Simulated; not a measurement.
# Step by step: In2Au, 15 steps of 3.0 fs from 800 K

Method: DFT, PBE, all-electron LAPW, scalar-relativistic.

Command: `dft run input.yaml --threads 2 --pin off --max-ram 6144MiB --backend cpu --events-out ev --progress --plain --runs-dir out` The run took 5.7 min on 2 threads of Intel(R) Xeon(R) 6975P-C (Granite Rapids), on a shared host, peak memory 0.79 GiB.

```yaml
crystal:
  lattice:
    - [0.0, 3.251, 3.251]
    - [3.251, 0.0, 3.251]
    - [3.251, 3.251, 0.0]
  atoms:
    - { symbol: In, position: [0.25, 0.25, 0.25] }
    - { symbol: In, position: [0.75, 0.75, 0.75] }
    - { symbol: Au, position: [0.0, 0.0, 0.0] }
kpoints:
  mp_grid: { grid: [5, 5, 5] }
scf:
  occupations: { method: fermi_dirac, width: 0.08 }
hamiltonian:
  xc: pbe
  pseudopotentials: { kind: all_electron, lapw: { basis_error: 0.001 } }
output:
  forces: true
  stress: true
md:
  timestep: 3.0
  n_steps: 15
  ensemble: nvt_langevin
  temperature: 800
  initial_velocities: maxwell_boltzmann
  seed: 181283
```

Spin–orbit coupling is left out, though it moves levels of the heavy atoms by tenths of an eV or more.

The geometry is COD entry 9009001, unchecked; take it as a test cell.

Each frame lists Cartesian positions (Å) and forces (eV/Å). Free energies count from the first step, -837317.4678 eV.

Step 0 (t = 0.0 fs): E = 0.0 meV, T = 533 K

```
In    1.6255    1.6255    1.6255     0.000   0.000   0.000
In    4.8765    4.8765    4.8765     0.000   0.000   0.000
Au    0.0000    0.0000    0.0000     0.000   0.000   0.000
```

Step 1 (t = 3.0 fs): E = +1.1 meV, T = 593 K

```
In    1.6269    1.6299    1.6368    -0.011  -0.030  -0.079
In    4.8694    4.8698    4.8688     0.048   0.048   0.054
Au    0.0025    0.0017   -0.0018    -0.036  -0.018   0.026
```

Step 2 (t = 6.0 fs): E = +4.6 meV, T = 575 K

```
In    1.6281    1.6336    1.6485    -0.028  -0.055  -0.163
In    4.8613    4.8628    4.8616     0.093   0.097   0.101
Au    0.0035    0.0040   -0.0045    -0.065  -0.043   0.062
```

Step 3 (t = 9.0 fs): E = +10.4 meV, T = 651 K

```
In    1.6283    1.6375    1.6605    -0.041  -0.084  -0.251
In    4.8529    4.8559    4.8552     0.137   0.143   0.137
Au    0.0039    0.0053   -0.0089    -0.096  -0.059   0.115
```

Step 4 (t = 12.0 fs): E = +19.4 meV, T = 796 K

```
In    1.6280    1.6413    1.6742    -0.050  -0.113  -0.352
In    4.8445    4.8484    4.8487     0.178   0.191   0.170
Au    0.0040    0.0066   -0.0143    -0.128  -0.078   0.181
```

Step 5 (t = 15.0 fs): E = +31.4 meV, T = 778 K

```
In    1.6265    1.6440    1.6880    -0.057  -0.138  -0.453
In    4.8357    4.8401    4.8406     0.215   0.240   0.212
Au    0.0033    0.0080   -0.0192    -0.158  -0.102   0.241
```

Step 6 (t = 18.0 fs): E = +45.7 meV, T = 815 K

```
In    1.6260    1.6463    1.7020    -0.072  -0.163  -0.551
In    4.8272    4.8307    4.8328     0.245   0.291   0.254
Au    0.0010    0.0087   -0.0231    -0.173  -0.128   0.297
```

Step 7 (t = 21.0 fs): E = +61.5 meV, T = 631 K

```
In    1.6271    1.6472    1.7156    -0.097  -0.174  -0.640
In    4.8202    4.8208    4.8254     0.266   0.343   0.300
Au   -0.0016    0.0103   -0.0254    -0.170  -0.169   0.340
```

Step 8 (t = 24.0 fs): E = +77.1 meV, T = 600 K

```
In    1.6287    1.6446    1.7277    -0.130  -0.156  -0.716
In    4.8146    4.8120    4.8175     0.279   0.387   0.353
Au   -0.0037    0.0138   -0.0253    -0.149  -0.231   0.363
```

Step 9 (t = 27.0 fs): E = +92.3 meV, T = 481 K

```
In    1.6291    1.6403    1.7400    -0.160  -0.126  -0.787
In    4.8104    4.8047    4.8117     0.281   0.423   0.406
Au   -0.0058    0.0174   -0.0235    -0.121  -0.296   0.381
```

Step 10 (t = 30.0 fs): E = +106.5 meV, T = 358 K

```
In    1.6274    1.6373    1.7510    -0.177  -0.103  -0.852
In    4.8080    4.7987    4.8068     0.271   0.456   0.455
Au   -0.0079    0.0216   -0.0218    -0.094  -0.353   0.397
```

Step 11 (t = 33.0 fs):

```
In    1.6251    1.6347    1.7605
In    4.8074    4.7944    4.8013
Au   -0.0094    0.0270   -0.0206
```

Step 12 (t = 36.0 fs): E = +132.7 meV, T = 360 K

```
In    1.6226    1.6307    1.7685    -0.195  -0.040  -0.965
In    4.8094    4.7916    4.7951     0.212   0.508   0.573
Au   -0.0104    0.0325   -0.0175    -0.017  -0.468   0.392
```

Step 13 (t = 39.0 fs): E = +143.8 meV, T = 336 K

```
In    1.6199    1.6282    1.7751    -0.197  -0.014  -1.006
In    4.8116    4.7900    4.7880     0.167   0.524   0.651
Au   -0.0117    0.0372   -0.0125     0.029  -0.510   0.354
```

Step 14 (t = 42.0 fs): E = +154.4 meV, T = 396 K

```
In    1.6179    1.6269    1.7806    -0.202   0.009  -1.037
In    4.8136    4.7893    4.7810     0.117   0.538   0.737
Au   -0.0141    0.0416   -0.0060     0.085  -0.547   0.300
```

Step 15 (t = 45.0 fs): E = +163.4 meV, T = 307 K

```
In    1.6185    1.6245    1.7844    -0.223   0.041  -1.053
In    4.8149    4.7887    4.7753     0.074   0.550   0.815
Au   -0.0167    0.0453    0.0020     0.149  -0.591   0.238
```

Task: Give the energy and forces of step 11.

Result: E = +120.5 meV, T = 368 K
```
In    1.6251    1.6347    1.7605    -0.188  -0.076  -0.914
In    4.8074    4.7944    4.8013     0.249   0.487   0.507
Au   -0.0094    0.0270   -0.0206    -0.062  -0.411   0.406
```

Task: What is the mean temperature over the last 8 frames?

Result: 401 K; so short a run of so small a cell isn't equilibrated.
